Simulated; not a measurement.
Here is a calculation.

File input.yaml:

```yaml
crystal:
  lattice:
    - [3.8632595901, 0.0, 0.0]
    - [-1.9316297951, 3.3456809465, 0.0]
    - [0.0, 0.0, 6.1995532122]
  atoms:
    - { symbol: Te, position: [0.6666666667, 0.3333333333, 0.74787547] }
    - { symbol: Te, position: [0.3333333333, 0.6666666667, 0.25212453] }
    - { symbol: Cr, position: [0.0, 0.0, 0.5], spin: 3.8 }
hamiltonian:
  xc: pbesol
  pseudopotentials: { kind: paw }
magnetization:
  spin_polarized: true
  initial_magnetization: 3.8
  spin_locking: { lock_magnetization: hard }
kpoints:
  mp_grid: { grid: [7, 7, 4] }
scf:
  occupations: { method: fermi_dirac, width: 0.05 }
  lower_state_search: "off"
output:
  forces: true
  stress: true
  eigenvalues: true
```

Potentials or basis: built-in PAW.

Command:

```sh
$ dft run input.yaml --threads 2 --pin off --max-ram 5632MiB --backend cpu --events-out ev --progress --plain --runs-dir out
```

Question: What does it give for the largest force?

Answer: 0.222 eV/Å.

Question: Estimate the pressure.

Answer: -1.5 GPa.

Stress tensor (GPa, compression positive):
```
-0.43  0.00  0.00
 0.00 -0.43  0.00
 0.00  0.00 -3.50
```

Caveat: this functional lacks dispersion, which binds the layers, so the pressure and a relaxed spacing across them are unreliable; the total moment is fixed, so each spin has its own Fermi level; a cell with one magnetic atom can't hold antiferromagnetic order, which such compounds often take; the PAW data sets come from PBE, with cores solved anew for the run's functional, which leaves a small shift of forces and pressure; the thresholds are loose for stress. Spin-orbit coupling is left out, which matters for the levels of Te.

Timing: the PBEsol single point behind this (3 atoms in its input) took 4.6 s of wall time on 2 threads of Arm Neoverse V2, with a peak memory of 0.41 GiB. The host was shared, so the time is rough. The program was a development build.
